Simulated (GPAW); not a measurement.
Input of a GPAW 26.7.0 run:

The input run.py:

```python
from ase import Atoms
from ase.dft.bandgap import bandgap
from ase.io import write
from ase.units import GPa
from gpaw import GPAW, PW

atoms = Atoms(['Ga', 'Ga', 'P', 'P'],
              cell=[[3.8417188846, 0.0, 0.0],
                    [-1.9208594423, 3.3270261483, 0.0],
                    [0.0, 0.0, 6.33293273]],
              scaled_positions=[[0.3333333333, 0.6666666667, 0.00005449],
                                [0.6666666667, 0.3333333333, 0.50005449],
                                [0.3333333333, 0.6666666667, 0.37394551],
                                [0.6666666667, 0.3333333333, 0.87394551]],
              pbc=True)

calc = GPAW(mode=PW(500),
            xc='LDA',
            kpts={'size': (7, 7, 4), 'gamma': True},
            occupations={'name': 'fermi-dirac', 'width': 0.05},
            nbands=18,
            maxiter=120,
            txt='gpaw.txt')
atoms.calc = calc
energy = atoms.get_potential_energy()
forces = atoms.get_forces()
stress = atoms.get_stress()
calc.write('gs.gpw')
write('result.traj', atoms)
print(f'Energy: {energy:.6f} eV')
print('Forces (eV/A):')
print(forces.round(4))
print('Stress (GPa):', (stress / GPa).round(3))
print('Fermi level:', round(calc.get_fermi_level(), 4), 'eV')
print(f'Gap: {bandgap(calc)[0]:.4f} eV, direct: {bandgap(calc, direct=True)[0]:.4f} eV')
```

Potentials or basis: the program's PAW data sets (release 1.2.1) made for this functional, pw.

The run is started by

```sh
$ OMP_NUM_THREADS=1 python run.py
```

Q: Predict the pressure.

A: -0.8 GPa.

Q: Estimate the band gap on the k mesh.

A: 1.25 eV, direct.

Stress tensor (GPa, compression positive):
```
-0.74  0.00  0.00
 0.00 -0.74  0.00
 0.00  0.00 -0.84
```

Caveat: the cutoff is short for stress and forces, so pressures can be off by a GPa or more; an odd mesh through Γ misses points on the zone boundary, where band edges often lie.

A run of the LDA single point behind this (4 atoms in its input) took 18 s of wall time on one thread of Intel Xeon Platinum 8375C (Ice Lake). The host was shared with other jobs.
